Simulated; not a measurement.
# LiVS2: structure and electronic properties, part 2 of 4

Aim: for LiVS2, relax cell and atoms, compute bands, density of states and charges and compare with the cell as listed.

DFT PBE, scalar-relativistic, plane waves, PAW. The steps go on from the part before.

## (3) Relaxing cell and atoms

Contents of input.yaml:

```yaml
crystal:
  lattice:
    - [3.3803018739, 0.0, 0.0]
    - [-1.690150937, 2.9274272953, 0.0]
    - [0.0, 0.0, 6.1381]
  atoms:
    - { symbol: Li, position: [0.0, 0.0, 0.5] }
    - { symbol: V, position: [0.0, 0.0, 0.0], spin: 1.5 }
    - { symbol: S, position: [0.3333333333, 0.6666666667, 0.235] }
    - { symbol: S, position: [0.6666666667, 0.3333333333, 0.765] }
basis:
  ecutwfc: 420
kpoints:
  mp_grid: { grid: [15, 15, 8] }
hamiltonian:
  xc: pbe
scf:
  occupations: { method: gaussian, width: 0.1 }
output:
  forces: true
  stress: true
  eigenvalues: true
  populations: true
magnetization:
  spin_polarized: true
relax:
  adjacent_minimum: "off"
  f_tol: 0.005
  max_steps: 80
  cell: { stress_tol: 0.05 }
```

Command:

```
$ dft run input.yaml --threads 1 --pin off --max-ram 2560MiB --backend cpu --events-out ev --progress --plain --runs-dir out
```

Log:

```text
Warning: RAYON_NUM_THREADS=1 ignored (pool sized by the plan → 1); use --threads N
Engine: dft, aarch64-unknown-linux-gnu
Pseudopotentials: kind: paw
Pseudopotential: Li, paw, valence charge 3, recommended cutoff 420 eV (normal), Li.paw
Pseudopotential: V, paw, valence charge 13, recommended cutoff 420 eV (normal), V.paw
Pseudopotential: S, paw, valence charge 6, recommended cutoff 420 eV (normal), S.paw
Functional definition: PBE
  parameter kappa = 0.804
  parameter beta = 0.06672455060314922
  exchange = pbe_x(kappa = kappa, mu = beta*pi^2/3)
  correlation = pbe_c(beta = beta)
Crystal: 4 atoms, lattice volume = 60.740 Å³
Basis set: ecut = 420 eV, 1185 PW (Γ), exchange–correlation on 48×48×90 points (8 copies of the dense FFT grid, shifted against one another)
Bands: 19, of which v1, the nominal top of the filled ones, is band 14 counted from 1 (13 counted from 0)
Symmetry: 12 space group operations
Space group: P-3m1 (ITA 164), of the structure as read, at distance tolerance 3.9e-5 Å
Magnetic group: BNS 164.85 (UNI 1315), of the structure as read, at distance tolerance 3.9e-5 Å
k-points: 192 of 1800
Non-local potential: Li, projectors of the file, l = 0: 3, l = 1: 2, l = 2: 1
Non-local potential: V, projectors of the file, l = 0: 3, l = 1: 2, l = 2: 3, l = 3: 1
Non-local potential: S, projectors of the file, l = 0: 2, l = 1: 2, l = 2: 2
PAW form: soft (Blöchl's): semilocal exchange-correlation on the pseudo side does not see the compensation charge
PAW one-centre angular grid: Li, 110 points (default); XC on 64 Gauss nodes
PAW one-centre angular grid: V, 590 points (default); XC on 64 Gauss nodes
PAW one-centre angular grid: S, 110 points (default); XC on 64 Gauss nodes
Initial density: superposition of atomic densities (chi_scale 0.1, normalization cell, long waves kept (reshape's long-wave potential 0.01 eV rms))
Starting moments: Σ|m| = 1.5 μB on 1 of 4 sites
Initial wavefunctions: pseudopotential atomic-orbital guess
Functional: x = pbe(κ = 0.804, μ = 0.2195149727645171), c = pbe(β = 0.06672455060314922)
iter 1 solved again at ethr=1.58e-3 eV; its pass at ethr=3.10e-3 eV (dr2=4.43e-1 eV) is discarded
SCF iter   1: F=—  HF=-4925.344105 eV  |F-HF|=—  |Δ(HF+E_count)|=         —  Δρ=1.90e-2 (↑1.90e-2 ↓1.63e-2)  dr2=4.47e-1  dr2_m=3.74e-2  M=1.421 μB ∫|m|=1.492 μB  β_m=0.30  ethr=1.58e-3  ⟨swp⟩=1.0  Hψ=41834  notcnv=0
Mixer restart at iter 1: flushing history
preconditioner: auto → Kerker (q_TF=auto, 2.398 Å⁻¹)  [metal: Δε(μ)=0.003 eV  Ē_g=7.944 eV  σ=0.100 eV  W_gap=0.01  n_scr=22 (ndim 8)  ℏωp=20.2 eV  f_vac=0.000  D(μ)=4.28/eV (n_scr^D=36)]
spin=Collinear: Kerker preconditioning applied to the charge; magnetization (m = ρ↑ − ρ↓) channel mixes plain (no charge-response kernel on spin).
SCF iter   2: F=—  HF=-4925.432693 eV  |F-HF|=—  |Δ(HF+E_count)|=   8.86e-2  Δρ=1.45e-2 (↑1.45e-2 ↓1.26e-2)  dr2=3.22e-1  dr2_m=2.10e-2  M=1.439 μB ∫|m|=1.508 μB  β_m=0.65  ethr=1.58e-3  ⟨swp⟩=2.0  Hψ=8658  notcnv=0
SCF iter   3: F=—  HF=-4925.573790 eV  |F-HF|=—  |Δ(HF+E_count)|=   1.41e-1  Δρ=3.51e-3 (↑3.51e-3 ↓3.27e-3)  dr2=3.78e-2  dr2_m=7.23e-4  M=1.536 μB ∫|m|=1.601 μB  β_m=0.81  ethr=1.15e-3  ⟨swp⟩=2.9  Hψ=15332  notcnv=0  defer=38
SCF iter   4: F=—  HF=-4925.591959 eV  |F-HF|=—  |Δ(HF+E_count)|=         —  Δρ=8.24e-3 (↑8.24e-3 ↓5.83e-3)  dr2=1.14e-2  dr2_m=2.67e-2  M=1.730 μB ∫|m|=1.807 μB  β_m=0.81  ethr=1.35e-4  ⟨swp⟩=2.0  Hψ=15737  notcnv=0  defer=64
Mixer restart at iter 4: flushing history
SCF iter   5: F=—  HF=-4925.586810 eV  |F-HF|=—  |Δ(HF+E_count)|=   5.15e-3  Δρ=2.75e-3 (↑1.32e-3 ↓2.75e-3)  dr2=4.25e-3  dr2_m=1.56e-3  M=1.750 μB ∫|m|=1.832 μB  β_m=0.90  ethr=4.08e-5  ⟨swp⟩=2.0  Hψ=13534  notcnv=0  defer=53
SCF iter   6: F=—  HF=-4925.589267 eV  |F-HF|=—  |Δ(HF+E_count)|=   2.46e-3  Δρ=3.36e-3 (↑3.36e-3 ↓1.33e-3)  dr2=3.21e-3  dr2_m=2.85e-3  M=1.798 μB ∫|m|=1.890 μB  β_m=0.91  ethr=1.52e-5  ⟨swp⟩=2.0  Hψ=14294  notcnv=0  defer=82
SCF iter   7: F=—  HF=-4925.588409 eV  |F-HF|=—  |Δ(HF+E_count)|=   8.58e-4  Δρ=1.51e-4 (↑1.51e-4 ↓1.04e-4)  dr2=4.19e-5  dr2_m=1.39e-6  M=1.805 μB ∫|m|=1.901 μB  β_m=0.96  ethr=1.15e-5  ⟨swp⟩=2.0  Hψ=13880  notcnv=0  defer=82
SCF iter   8: F=—  HF=-4925.588437 eV  |F-HF|=—  |Δ(HF+E_count)|=   2.78e-5  Δρ=8.13e-5 (↑8.13e-5 ↓3.60e-5)  dr2=1.18e-5  dr2_m=1.21e-6  M=1.806 μB ∫|m|=1.901 μB  β_m=0.98  ethr=1.50e-7  ⟨swp⟩=2.3  Hψ=10246  notcnv=0  defer=82
SCF iter   9: F=—  HF=-4925.588439 eV  |F-HF|=—  |Δ(HF+E_count)|=   1.82e-6  Δρ=7.83e-5 (↑7.83e-5 ↓2.35e-5)  dr2=2.61e-6  dr2_m=1.28e-6  M=1.806 μB ∫|m|=1.902 μB  β_m=0.99  ethr=4.21e-8  ⟨swp⟩=2.0  Hψ=10052  notcnv=0  defer=82
SCF iter  10: F=—  HF=-4925.588439 eV  |F-HF|=—  |Δ(HF+E_count)|=   7.09e-8  Δρ=2.74e-5 (↑2.74e-5 ↓7.63e-6)  dr2=3.50e-7  dr2_m=1.42e-7  M=1.805 μB ∫|m|=1.901 μB  β_m=0.99  ethr=9.32e-9  ⟨swp⟩=2.3  Hψ=10133  notcnv=0  defer=82
SCF iter  11: F=—  HF=-4925.588439 eV  |F-HF|=—  |Δ(HF+E_count)|=   1.01e-7  Δρ=5.62e-6 (↑5.62e-6 ↓1.44e-6)  dr2=4.71e-8  dr2_m=4.45e-9  M=1.806 μB ∫|m|=1.901 μB  β_m=1.00  ethr=1.25e-9  ⟨swp⟩=2.0  Hψ=11965  notcnv=0  defer=82
SCF iter  12: F=-4925.588439 eV  HF=-4925.588439 eV  |F-HF|=8.32e-9  |Δ(HF+E_count)|=   1.26e-9  Δρ=2.32e-6 (↑2.32e-6 ↓7.62e-7)  dr2=9.50e-9  dr2_m=4.79e-10  M=1.806 μB ∫|m|=1.901 μB  ethr=1.68e-10  ⟨swp⟩=3.1  Hψ=21192  notcnv=0
SCF 1 converged in 12 iterations: F = -4925.588439 eV  dr2 = 9.50e-9
relax step   1: F+E_penalty+E_count = -4925.58843866 eV  Δ(F+E_penalty+E_count) = +0.000e0 eV  max|allowed force component| = 2.148e-1 eV/Å  Δτ_max = 0.0000 Å  P = +1.685 GPa  Ω = 60.740 Å³  (12 SCF iters, dr2 threshold 1.00e-7 eV, accepted)
Crystal: 4 atoms, lattice volume = 62.606 Å³
Basis set: ecut = 420 eV, 1215 PW (Γ), exchange–correlation on 48×48×90 points (8 copies of the dense FFT grid, shifted against one another)
Initial density: handed on by an earlier stage of this run
Starting moments: Σ|m| = 1.5 μB on 1 of 4 sites; this step starts from the density that it was given
Initial wavefunctions: those handed on with the density
iter 1 solved again at ethr=1.86e-5 eV; its pass at ethr=3.10e-3 eV (dr2=5.19e-3 eV) is discarded
SCF iter   1: F=—  HF=-4925.636190 eV  |F-HF|=—  |Δ(HF+E_count)|=         —  Δρ=8.45e-3 (↑8.45e-3 ↓6.24e-3)  dr2=5.12e-3  dr2_m=3.03e-2  M=1.991 μB ∫|m|=2.120 μB  β_m=0.30  ethr=1.86e-5  ⟨swp⟩=2.5  Hψ=44719  notcnv=0
preconditioner: auto → Kerker (q_TF=auto, 2.145 Å⁻¹)  [metal: Δε(μ)=0.002 eV  Ē_g=7.880 eV  σ=0.100 eV  W_gap=0.01  n_scr=10 (ndim 8)  ℏωp=19.9 eV  f_vac=0.000  D(μ)=4.29/eV (n_scr^D=36)]
spin=Collinear: Kerker preconditioning applied to the charge; magnetization (m = ρ↑ − ρ↓) channel mixes plain (no charge-response kernel on spin).
SCF iter   2: F=—  HF=-4925.633044 eV  |F-HF|=—  |Δ(HF+E_count)|=   3.15e-3  Δρ=5.78e-3 (↑5.78e-3 ↓4.55e-3)  dr2=2.29e-3  dr2_m=1.49e-2  M=1.992 μB ∫|m|=2.125 μB  β_m=0.64  ethr=1.83e-5  ⟨swp⟩=2.0  Hψ=9678  notcnv=0
SCF iter   3: F=—  HF=-4925.631136 eV  |F-HF|=—  |Δ(HF+E_count)|=   1.91e-3  Δρ=4.77e-4 (↑2.39e-4 ↓4.77e-4)  dr2=1.09e-4  dr2_m=5.94e-5  M=1.995 μB ∫|m|=2.142 μB  β_m=0.72  ethr=8.20e-6  ⟨swp⟩=2.0  Hψ=12107  notcnv=0
SCF iter   4: F=—  HF=-4925.631494 eV  |F-HF|=—  |Δ(HF+E_count)|=   3.58e-4  Δρ=1.78e-4 (↑9.95e-5 ↓1.78e-4)  dr2=9.64e-5  dr2_m=2.21e-6  M=1.995 μB ∫|m|=2.145 μB  β_m=0.86  ethr=3.90e-7  ⟨swp⟩=2.3  Hψ=11459  notcnv=0
SCF iter   5: F=—  HF=-4925.631601 eV  |F-HF|=—  |Δ(HF+E_count)|=   1.07e-4  Δρ=1.03e-4 (↑1.03e-4 ↓6.97e-5)  dr2=2.30e-5  dr2_m=1.98e-6  M=1.995 μB ∫|m|=2.147 μB  β_m=0.93  ethr=3.44e-7  ⟨swp⟩=2.2  Hψ=12010  notcnv=0
SCF iter   6: F=—  HF=-4925.631595 eV  |F-HF|=—  |Δ(HF+E_count)|=   6.85e-6  Δρ=2.47e-5 (↑2.47e-5 ↓1.79e-5)  dr2=2.16e-6  dr2_m=1.13e-7  M=1.995 μB ∫|m|=2.147 μB  β_m=0.96  ethr=8.22e-8  ⟨swp⟩=2.2  Hψ=10122  notcnv=0
SCF iter   7: F=-4925.631594 eV  HF=-4925.631594 eV  |F-HF|=2.00e-7  |Δ(HF+E_count)|=   3.55e-7  Δρ=8.04e-6 (↑8.04e-6 ↓6.55e-6)  dr2=3.18e-7  dr2_m=3.21e-9  M=1.995 μB ∫|m|=2.147 μB  ethr=1.43e-9  ⟨swp⟩=2.7  Hψ=25339  notcnv=0
SCF 2 converged in 7 iterations: F = -4925.631594 eV  dr2 = 3.18e-7
relax step   2: F+E_penalty+E_count = -4925.63159403 eV  Δ(F+E_penalty+E_count) = -4.316e-2 eV  max|allowed force component| = 9.743e-2 eV/Å  Δτ_max = 0.0321 Å  P = +1.064 GPa  Ω = 62.606 Å³  energy of the carried Pulay correction = -2.416e-4 eV  (7 SCF iters, dr2 threshold 4.00e-7 eV, accepted)
Crystal: 4 atoms, lattice volume = 63.636 Å³
Basis set: ecut = 420 eV, 1275 PW (Γ), exchange–correlation on 48×48×90 points (8 copies of the dense FFT grid, shifted against one another)
iter 1 solved again at ethr=3.04e-6 eV; its pass at ethr=3.10e-3 eV (dr2=8.51e-4 eV) is discarded
SCF iter   1: F=—  HF=-4925.632711 eV  |F-HF|=—  |Δ(HF+E_count)|=         —  Δρ=1.14e-3 (↑1.14e-3 ↓3.97e-4)  dr2=8.62e-4  dr2_m=2.66e-4  M=1.999 μB ∫|m|=2.168 μB  β_m=0.65  ethr=3.04e-6  ⟨swp⟩=1.0  Hψ=39430  notcnv=0
preconditioner: auto → Kerker (q_TF=auto, 2.139 Å⁻¹)  [metal: Δε(μ)=0.004 eV  Ē_g=7.810 eV  σ=0.100 eV  W_gap=0.02  n_scr=10 (ndim 8)  ℏωp=19.7 eV  f_vac=0.000  D(μ)=4.28/eV (n_scr^D=36)]
spin=Collinear: Kerker preconditioning applied to the charge; magnetization (m = ρ↑ − ρ↓) channel mixes plain (no charge-response kernel on spin).
SCF iter   2: F=—  HF=-4925.632224 eV  |F-HF|=—  |Δ(HF+E_count)|=   4.88e-4  Δρ=3.26e-4 (↑2.59e-4 ↓3.26e-4)  dr2=1.82e-4  dr2_m=5.18e-6  M=1.999 μB ∫|m|=2.165 μB  β_m=0.46  ethr=3.04e-6  ⟨swp⟩=2.1  Hψ=11138  notcnv=0
SCF iter   3: F=—  HF=-4925.632728 eV  |F-HF|=—  |Δ(HF+E_count)|=   5.04e-4  Δρ=2.55e-4 (↑1.62e-4 ↓2.55e-4)  dr2=1.54e-4  dr2_m=4.73e-6  M=1.999 μB ∫|m|=2.165 μB  β_m=0.73  ethr=6.49e-7  ⟨swp⟩=2.3  Hψ=11616  notcnv=0
SCF iter   4: F=—  HF=-4925.633406 eV  |F-HF|=—  |Δ(HF+E_count)|=   6.79e-4  Δρ=1.67e-4 (↑1.51e-4 ↓1.67e-4)  dr2=1.78e-4  dr2_m=5.87e-7  M=1.999 μB ∫|m|=2.164 μB  β_m=0.71  ethr=5.51e-7  ⟨swp⟩=2.3  Hψ=11764  notcnv=0
SCF iter   5: F=—  HF=-4925.633548 eV  |F-HF|=—  |Δ(HF+E_count)|=   1.41e-4  Δρ=1.50e-4 (↑1.50e-4 ↓3.78e-5)  dr2=1.85e-5  dr2_m=2.93e-6  M=1.999 μB ∫|m|=2.164 μB  β_m=0.93  ethr=5.51e-7  ⟨swp⟩=2.0  Hψ=12145  notcnv=0
SCF iter   6: F=—  HF=-4925.633553 eV  |F-HF|=—  |Δ(HF+E_count)|=   4.68e-6  Δρ=2.12e-5 (↑2.12e-5 ↓1.17e-5)  dr2=1.26e-6  dr2_m=3.43e-8  M=1.999 μB ∫|m|=2.164 μB  β_m=0.96  ethr=6.59e-8  ⟨swp⟩=2.0  Hψ=12013  notcnv=0
SCF iter   7: F=—  HF=-4925.633553 eV  |F-HF|=—  |Δ(HF+E_count)|=   1.45e-7  Δρ=8.67e-6 (↑8.67e-6 ↓4.97e-6)  dr2=2.09e-7  dr2_m=3.76e-9  M=1.999 μB ∫|m|=2.164 μB  β_m=0.98  ethr=4.50e-9  ⟨swp⟩=2.0  Hψ=12035  notcnv=0
SCF iter   8: F=-4925.633553 eV  HF=-4925.633553 eV  |F-HF|=2.48e-9  |Δ(HF+E_count)|=   6.11e-8  Δρ=1.12e-6 (↑1.12e-6 ↓8.74e-7)  dr2=5.03e-9  dr2_m=6.34e-11  M=1.999 μB ∫|m|=2.164 μB  ethr=7.47e-10  ⟨swp⟩=2.0  Hψ=22729  notcnv=0
SCF 3 converged in 8 iterations: F = -4925.633553 eV  dr2 = 5.03e-9
relax step   3: F+E_penalty+E_count = -4925.63355282 eV  Δ(F+E_penalty+E_count) = -1.959e-3 eV  max|allowed force component| = 6.712e-2 eV/Å  Δτ_max = 0.0040 Å  P = -0.495 GPa  Ω = 63.636 Å³  energy of the carried Pulay correction = -3.720e-4 eV  (8 SCF iters, dr2 threshold 4.00e-7 eV, accepted)
[... 13 lines left out ...]
relax step   4: F+E_penalty+E_count = -4925.63438559 eV  Δ(F+E_penalty+E_count) = -8.328e-4 eV  max|allowed force component| = 2.613e-4 eV/Å  Δτ_max = 0.0048 Å  P = +0.001 GPa  Ω = 63.389 Å³  energy of the carried Pulay correction = -3.409e-4 eV  (8 SCF iters, dr2 threshold 4.00e-7 eV, accepted)
[... 11 lines left out ...]
relax step   5: F+E_penalty+E_count = -4925.63439953 eV  Δ(F+E_penalty+E_count) = -1.394e-5 eV  max|allowed force component| = 1.722e-4 eV/Å  Δτ_max = 0.0003 Å  P = -0.001 GPa  Ω = 63.382 Å³  energy of the carried Pulay correction = -3.401e-4 eV  (6 SCF iters, dr2 threshold 8.96e-9 eV, accepted)
Initial wavefunctions: pseudopotential atomic-orbital guess (no wavefunctions were taken with the density)
iter 1 solved again at ethr=1.94e-7 eV; its pass at ethr=3.10e-3 eV (dr2=5.42e-5 eV) is discarded
SCF iter   1: F=—  HF=-4925.634702 eV  |F-HF|=—  |Δ(HF+E_count)|=         —  Δρ=8.62e-5 (↑8.62e-5 ↓6.56e-5)  dr2=3.96e-7  dr2_m=1.84e-7  M=1.998 μB ∫|m|=2.155 μB  β_m=0.65  ethr=1.94e-7  ⟨swp⟩=3.0  Hψ=51232  notcnv=0
spin=Collinear: Kerker preconditioning applied to the charge; magnetization (m = ρ↑ − ρ↓) channel mixes plain (no charge-response kernel on spin).
SCF iter   2: F=—  HF=-4925.634833 eV  |F-HF|=—  |Δ(HF+E_count)|=   1.31e-4  Δρ=3.08e-5 (↑3.08e-5 ↓2.37e-5)  dr2=5.10e-8  dr2_m=2.44e-8  M=1.998 μB ∫|m|=2.155 μB  β_m=0.65  ethr=1.41e-9  ⟨swp⟩=2.0  Hψ=12063  notcnv=0
SCF iter   3: F=—  HF=-4925.634852 eV  |F-HF|=—  |Δ(HF+E_count)|=   1.89e-5  Δρ=1.11e-6 (↑1.11e-6 ↓8.12e-7)  dr2=1.44e-9  dr2_m=2.19e-10  M=1.998 μB ∫|m|=2.155 μB  β_m=0.82  ethr=1.82e-10  ⟨swp⟩=2.0  Hψ=12484  notcnv=0
SCF iter   4: F=—  HF=-4925.634850 eV  |F-HF|=—  |Δ(HF+E_count)|=   2.10e-6  Δρ=3.36e-7 (↑3.17e-7 ↓3.36e-7)  dr2=5.75e-10  dr2_m=1.08e-11  M=1.998 μB ∫|m|=2.155 μB  β_m=0.91  ethr=5.14e-12  ⟨swp⟩=2.0  Hψ=12580  notcnv=0
SCF iter   5: F=—  HF=-4925.634850 eV  |F-HF|=—  |Δ(HF+E_count)|=  1.91e-10  Δρ=3.12e-7 (↑3.12e-7 ↓1.20e-7)  dr2=9.13e-11  dr2_m=9.80e-12  M=1.998 μB ∫|m|=2.155 μB  β_m=0.88  ethr=2.05e-12  ⟨swp⟩=2.0  Hψ=12045  notcnv=0
SCF iter   6: F=—  HF=-4925.634850 eV  |F-HF|=—  |Δ(HF+E_count)|=  3.55e-11  Δρ=5.04e-8 (↑5.04e-8 ↓4.06e-8)  dr2=8.23e-12  dr2_m=1.20e-13  M=1.998 μB ∫|m|=2.155 μB  β_m=0.88  ethr=1.00e-12  ⟨swp⟩=2.6  Hψ=11976  notcnv=0
SCF iter   7: F=—  HF=-4925.634850 eV  |F-HF|=—  |Δ(HF+E_count)|=  1.91e-11  Δρ=1.45e-7 (↑1.45e-7 ↓7.96e-8)  dr2=4.99e-11  dr2_m=6.62e-13  M=1.998 μB ∫|m|=2.155 μB  β_m=0.94  ethr=1.00e-12  ⟨swp⟩=1.0  Hψ=7296  notcnv=0
SCF iter   8: F=-4925.634850 eV  HF=-4925.634850 eV  |F-HF|=0.00e0  |Δ(HF+E_count)|=  5.46e-12  Δρ=9.64e-9 (↑9.64e-9 ↓5.51e-9)  dr2=1.56e-13  dr2_m=8.92e-15  M=1.998 μB ∫|m|=2.155 μB  ethr=1.00e-12  ⟨swp⟩=2.0  Hψ=20775  notcnv=0
SCF 6 converged in 8 iterations: F = -4925.634850 eV  dr2 = 1.56e-13
relax step   6: F+E_penalty+E_count = -4925.63485004 eV  Δ(F+E_penalty+E_count) = -4.505e-4 eV  max|allowed force component| = 3.185e-4 eV/Å  Δτ_max = 0.0000 Å  P = +0.009 GPa  Ω = 63.382 Å³  stress off target by 1.58e-2 GPa  SCF on the basis re-selected at this cell (its energy is not comparable with the rows above)  (8 SCF iters)
basis re-selected at this cell: Δ(F+E_penalty+E_count) = -4.505e-4 eV, ΔP = +0.010 GPa vs the last step (what re-selecting the basis moved, of the pressure what is left beyond the Pulay correction that the steps carried, after the strain that the cell walked since its last selection, with what the two solves' SCF thresholds leave and, on support functions, any second-order correction that the steps lacked; it is no measure of the basis error at this ecutwfc). This SCF's stress stands 1.58e-2 GPa from its target on what of the cell is left free (relax.cell.stress_tol is 5.00e-2 GPa) and its largest allowed force component is 3.18e-4 eV/Å (relax.f_tol is 5.00e-3 eV/Å): within both
SCF converged after 8 iterations
Magnetization: 1.9978 μB (14.9989 up, 13.0011 down)
Absolute magnetization: 2.1556 μB (∫|ρ↑−ρ↓|, with the PAW one-centre terms)
Spin contamination: 0.0307 ħ² per cell (⟨S²⟩ above its minimum at these occupations)
Per-site moments (μB) at R_I (Å): [(0.007605943305767858, 1.0682367906209929), (1.6721536368940575, 1.007337989607818), (-0.02052837893571942, 1.007337989607818), (-0.02052837893571933, 1.0073379896078183)]
Free energy (F): -4925.634850 eV
Harris-Foulkes:  -4925.634850 eV  (|F-HF|=0.00e0)
Internal energy: -4925.613682 eV  (E = F + TS)
E sigma→0 (E₀):  -4925.624266 eV
Entropy (-TS):   -0.021168 eV (-5.292 meV/atom)
Fermi energy:    8.462745 eV
--- Per-component energies (eV) ---
  E_band       = -311.045083
  E_kinetic    = 572.318147
  E_local      = -1996.889455  (includes V_loc(G=0)·N_el)
  E_nonlocal   = -20.574698
  E_hartree    = 855.349173
  E_xc         = -336.218652
  E_vxc        = -355.145979  (∫ρ·V_xc dr)
  E_paw        = -2335.371384  (= ΣΔE_a)
  E_vpaw       = -221.451742  (= ΣTr[D̂ρ^β])
  E_aug_tail   = 0.000289  (compensation charges beyond the density's cutoff)
  E_ewald      = -1664.227101
  E_smearing   = -0.021168  (= −TS)
  E_closure    = -0.000000  (closes the sum)
  Σ components = -4925.634850   (vs F -4925.634850, Δ=0.00e0)
--- Forces (eV/Å), atoms counted from 1 ---
  atom   1  Li    -0.00000000    -0.00000000     0.00000000
  atom   2  V      0.00000000     0.00000000     0.00000000
  atom   3  S     -0.00000000     0.00000000    -0.00031849
  atom   4  S      0.00000000    -0.00000000     0.00031849
  max |Σ_I F_I| component: 4.63e-18 eV/Å
--- Stress (GPa, compression-positive) ---
        0.015826       0.000000      -0.000000
        0.000000       0.015826       0.000000
       -0.000000       0.000000      -0.004499
  P = ⅓ Tr σ = 0.0091 GPa (0.091 kbar)
--- Band table (eV; the first three rows and the last of 384) ---
  k-point 0 ↑: bands = ["-56.8739", "-37.6333", "-30.7615", "-30.6806", "-30.6806", "-5.8440", "-4.4565", "2.3535", "5.0020", "5.0020", "7.0228", "7.5381", "7.5381", "7.5589", "7.5589", "7.8337", "10.7119", "10.7119", "13.0010"]
  k-point 1 ↑: bands = ["-56.8739", "-37.6333", "-30.7615", "-30.6805", "-30.6805", "-5.8208", "-4.4987", "2.4657", "5.0046", "5.0046", "6.6931", "7.5275", "7.5275", "7.5571", "7.5571", "7.9965", "10.7332", "10.7332", "12.9857"]
  k-point 2 ↑: bands = ["-56.8739", "-37.6333", "-30.7615", "-30.6805", "-30.6805", "-5.7591", "-4.6054", "2.7738", "5.0108", "5.0108", "6.0676", "7.5089", "7.5089", "7.5459", "7.5459", "8.1869", "10.7856", "10.7856", "13.1269"]
  k-point 191 ↓: bands = ["-55.0551", "-37.6269", "-29.0587", "-28.8748", "-28.8748", "-4.0854", "-4.0854", "3.4809", "3.4809", "3.6198", "4.6663", "5.5455", "5.5455", "9.7256", "10.1657", "10.1657", "11.3125", "11.3125", "13.9864"]
--- Relaxed structure (5 steps of the walk, 5 accepted, 1 SCFs on fresh bases) ---
  F+E_penalty+E_count = -4925.63485004 eV   max|allowed force component| = 3.185e-4 eV/Å   (the final SCF, on the basis selected at the relaxed cell)
  cell:  # Å, volume = 63.3825 Å³
    - [3.478693002904628, 2.970775086410382e-11, -4.685335224998701e-18]
    - [-1.7393465014780416, 3.012636512467728, 3.1235568166760752e-18]
    - [-8.5078366421821e-18, 1.6373339251412573e-18, 6.047923841749203]
  atoms:
    - { symbol: Li, position: [3.851859888774472e-34, -1.925929944387236e-34, 0.5] }
    - { symbol: V, position: [2.6015176491497514e-35, -1.9188506168168769e-35, -4.636507688359277e-69] }
    - { symbol: S, position: [0.3333333333333333, 0.6666666666666666, 0.22969109097509147] }
    - { symbol: S, position: [0.6666666666666667, 0.33333333333333326, 0.7703089090249087] }
--- Löwdin populations: 4 sites ---
  site symbol       q [e]    m [muB]
     0     Li      2.3608     0.0060
     1      V     12.2165     2.0488
     2      S      6.6080    -0.0503
     3      S      6.6080    -0.0503
  spilling = 0.007385 (of n_electrons = 28.000000)
```

Wall time 2.5 min (1 thread of Arm Neoverse V2, shared host); peak memory 0.63 GiB.

The steps of the relaxation:

| step | E - E(step 1) (eV/cell) | largest force component (eV/Å) | pressure (GPa) | volume (Å³) |
| --- | --- | --- | --- | --- |
| 1 | 0.0000 | 0.2148 | 1.68 | 60.74 |
| 2 | -0.0432 | 0.0974 | 1.06 | 62.61 |
| 3 | -0.0451 | 0.0671 | -0.49 | 63.64 |
| 4 | -0.0459 | 0.0003 | 0.00 | 63.39 |
| 5 | -0.0460 | 0.0002 | 0.00 | 63.38 |
| 6 | -0.0464 | 0.0003 | 0.01 | 63.38 |

Step 1 is the start. Step 6 repeats the geometry before it on a plane-wave basis chosen anew for that cell, so its energy need not be comparable with the rows above.

|  | before | after | change |
| --- | --- | --- | --- |
| a (Å) | 3.380 | 3.479 | +2.9 % |
| b (Å) | 3.380 | 3.479 | +2.9 % |
| c (Å) | 6.138 | 6.048 | -1.5 % |
| volume (Å³/atom) | 15.19 | 15.85 | +4.4 % |
| shortest distance (Å) | 2.427 | 2.442 | +0.6 % |
| space group (0.01 Å) | P-3m1 | P-3m1 | same |

Forces and stress were held to the start's 12 operations: a distortion of lower symmetry was not tested.

By site:

```
atom  moment in the atom's sphere (μB)  Löwdin electrons
 Li1                              0.01              2.36
  V2                              1.67             12.22
  S3                             -0.02              6.61
  S4                             -0.02              6.61
```

The Löwdin counts miss 0.21 of the 28 electrons, which the atomic orbitals do not span, so they are no charges.

[end of part 2 of 4]
